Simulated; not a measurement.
# GdAg (Pm-3m): couplings from the magnetic force theorem

Geometry: a structure as deposited in COD; nothing is relaxed.

Functional, mesh and filling: PBE, 10×10×10 k mesh, Fermi–Dirac smearing of 0.1 eV. AE-PAW is all-electron PAW on datasets made for the crystal. Site moments are integrated in spheres about the atoms.

The run was typed so:

```yaml
crystal:
  lattice:
    - [3.653, 0.0, 0.0]
    - [0.0, 3.653, 0.0]
    - [0.0, 0.0, 3.653]
  atoms:
    - { symbol: Gd, position: [0.5, 0.5, 0.5], spin: 7.0 }
    - { symbol: Ag, position: [0.0, 0.0, 0.0] }
magnetization:
  spin_polarized: true
kpoints:
  mp_grid: { grid: [10, 10, 10] }
  band_path:
    path:
      - [0.0, 0.0, 0.0]
      - [0.0, 0.5, 0.0]
      - [0.5, 0.5, 0.0]
      - [0.0, 0.0, 0.0]
      - [0.5, 0.5, 0.5]
      - [0.0, 0.5, 0.0]
      - [0.5, 0.5, 0.5]
      - [0.5, 0.5, 0.0]
    npoints: 8
scf:
  occupations: { method: fermi_dirac, width: 0.1 }
hamiltonian:
  xc: pbe
  pseudopotentials: { kind: all_electron, datasets: crystal }
output:
  eigenvalues: false
  eigenstates:
    nscf_kmesh: { grid: [10, 10, 10] }
    top_band: c33
    exchange_couplings: { magnetic: [{ species: Gd }] }
```

Command: `dft run input.yaml --threads 2 --pin off --max-ram 5120MiB --backend cpu --events-out ev --progress --plain --runs-dir out`

Site moments (μB): Gd1 7.00, Ag2 0.02. Cell moment 7.21 μB.

Couplings come from the force theorem (directions of the magnetic atoms constrained, all else relaxed) on a 10×10×10 mesh, with E = −Σ J e_i·e_j over ordered pairs of unit vectors, so positive J favours parallel moments.

```tsv
pair	count	J AE-PAW (meV)	J, frozen-core files (meV)
Gd1–Gd at 3.65 Å	6	-0.53	-0.61
Gd1–Gd at 5.17 Å	12	-0.25	-0.27
Gd1–Gd at 6.33 Å	8	+1.11	+1.17
Gd1–Gd at 7.31 Å	6	+0.48	+0.50
Gd1–Gd at 8.17 Å	24	-0.01	-0.01
Gd1–Gd at 8.95 Å	24	-0.16	-0.17
Gd1–Gd at 10.33 Å	12	+0.01	+0.01
Gd1–Gd at 10.96 Å, set 1	6	-0.18	-0.19
Gd1–Gd at 10.96 Å, set 2	24	+0.04	+0.04
Gd1–Gd at 11.55 Å	24	+0.01	+0.01
Gd1–Gd at 12.12 Å	24	+0.03	+0.03
Gd1–Gd at 12.65 Å	8	-0.01	-0.01
Gd1–Gd at 13.17 Å	24	0.00	0.00
Gd1–Gd at 13.67 Å	48	-0.01	-0.01
Gd1–Gd at 14.61 Å	6	+0.05	+0.05
Gd1–Gd at 15.06 Å, set 1	24	+0.01	–
Gd1–Gd at 15.06 Å, set 2	24	0.00	–
```

Pairs at one distance with different couplings are listed as sets.

The program reports that this state isn't the lowest of its own couplings. The gain of the softest rotation is smaller than what its band sum leaves out of a whole turn, though, so more bands could change its sign.

The couplings come from one mesh, and their convergence in k wasn't tested.

Without U a semilocal functional puts the f levels too near the Fermi level, which can change moments and the order of magnetic states; site and cell moments are spin moments. Spin–orbit coupling is left out although heavy atoms are present. With open f shells a run can end in a state that isn't the lowest. The program couldn't verify every level among the many empty bands that the force theorem sums over. None of this fixes the real material's magnetic order: only patterns that fit the cell were computed, without spin fluctuations and on one mesh and smearing, with a functional that can overstate moments.

Of two timed runs behind this (inputs of 2 atoms), the shorter took 1.9 min of wall time and the longer 2.5 min, on 2 threads of Arm Neoverse V1. The hosts were shared, and the program was a development build.
